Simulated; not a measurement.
Clean, relaxed (110) surface of InP, space group Fm-3m (No. 225) (top face towards +c; atoms held fixed, by place in the list: 1, 2, 3, 4):

```xyz
8
Lattice="3.8602 0.0000 0.0000 0.0000 5.4591 0.0000 0.0000 0.0000 22.7903" Properties=species:S:1:pos:R:3 pbc="T T T"
In    1.9301    2.7296    8.5000
P     1.9301    0.0000    8.5000
In    0.0000    0.0000   10.4301
P     0.0000    2.7296   10.4301
In    1.9301    2.7296   12.5494
P     1.9301    0.0000   12.4141
In    0.0000    0.0000   14.2004
P     0.0000    2.7296   14.3237
```

Theory: DFT PBEsol, scalar-relativistic, plane waves, PAW. Cutoff 420 eV; k points 8×6×1 on the computed 8-atom cell (Γ-centred); Gaussian smearing, width 0.10 eV; no spin polarisation. The cell repeats along c with a dipole correction in the vacuum.

Cu (atom) is put at the bridge (P-In) at (0.00, 0.25) site, one adsorbate per 21.1 Å², and relaxed. E_ads counts from the clean slab and the free adsorbate (spin-polarised where it has unpaired electrons); negative means bound. Heights count from the highest slab atom after relaxation. Bonded neighbours lie within 1.25 times the sum of covalent radii (1.35 for H) and, on that scale, within 12 % of the closest. With the adsorbate the cell is lengthened along c to keep the vacuum.

Question: How strongly does it bind, and where does its anchoring atom end?

Answer: -2.67 eV; at (0.00, 0.30), 2 bonded neighbours (In and P).

Question: How high does its anchoring atom sit over the highest slab atom, and what is the shortest contact with the surface?

Answer: 1.75 Å; Cu–P 2.13 Å.

Question: The clean face has a work function of 4.69 eV. How does the adsorbate change it?

Answer: By -1.25 eV.

Each end is the local minimum or symmetric point that its start leads to. The slab is only 5.8 Å thick, so the energies aren't converged with thickness.

For at least one of the starts the bottom face's work function also shifts by over 0.1 eV: the slab is too thin to screen the adsorbate, so the work functions aren't converged with thickness.

The adsorbed runs have no spin polarisation, so weakly bound open-shell ends lie too high.

The reference crystal is the rock-salt form of InP, which isn't its usual structure.

Wall time of the runs, where recorded: PBEsol cell relaxation (2 atoms), 14 s on 2 threads; PBEsol single point, 54 s on one thread; PBEsol relaxation (4 runs, 8 to 9 atoms), 57 s to 6.9 min each on 2 to 4 threads. They ran on various Arm Neoverse and Intel Xeon processors (where recorded). Launch command of the longest: `dft run input.yaml --threads 2 --pin off --max-ram 5120MiB --backend cpu --events-out ev --progress --plain --runs-dir out`. This isn't a like-for-like benchmark. Some hosts were shared, and the program was a development build.
